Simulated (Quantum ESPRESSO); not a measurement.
ZrS: equation of state with r2SCAN

ZrS:

```xyz
2
Lattice="0.0000 2.6250 2.6250 2.6250 0.0000 2.6250 2.6250 2.6250 0.0000" Properties=species:S:1:pos:R:3 pbc="T T T"
Zr    0.0000    0.0000    0.0000
S     2.6250    2.6250    2.6250
```

| Property | Result |
| --- | --- |
| Program | Quantum ESPRESSO 7.5 |
| Task | equation of state |
| Functional | r2SCAN |
| Potentials or basis | SG15 PBE 1.2 |
| Cutoff | 898 eV |
| Density cutoff | 3592 eV |
| k mesh | 7 × 7 × 7 |
| Occupations | fermi-dirac, width 0.05 eV |
| Spin | no spin polarisation |
| Symmetry | off |
| Mixing beta | 0.5 |
| Most SCF iterations | 120 |
| SCF threshold | 1e-08 Ry |

| Quantity | Value |
| --- | --- |
| Equilibrium volume | 17.87 Å³/atom |
| Bulk modulus | 140 GPa |
| Pressure derivative of the bulk modulus | 4.5 |

Energy against volume, from the lowest point:
```csv
volume (Å³/atom),energy (meV/atom)
17.003,19.44
17.364,5.99
17.726,0.00
18.088,0.68
18.450,7.33
18.811,19.32
19.173,36.10
```

All runs of the series together: 18 min on 2 threads of Arm Neoverse V2, on a shared host.

Caveat: the potentials were made for another functional, which shifts forces and pressure.
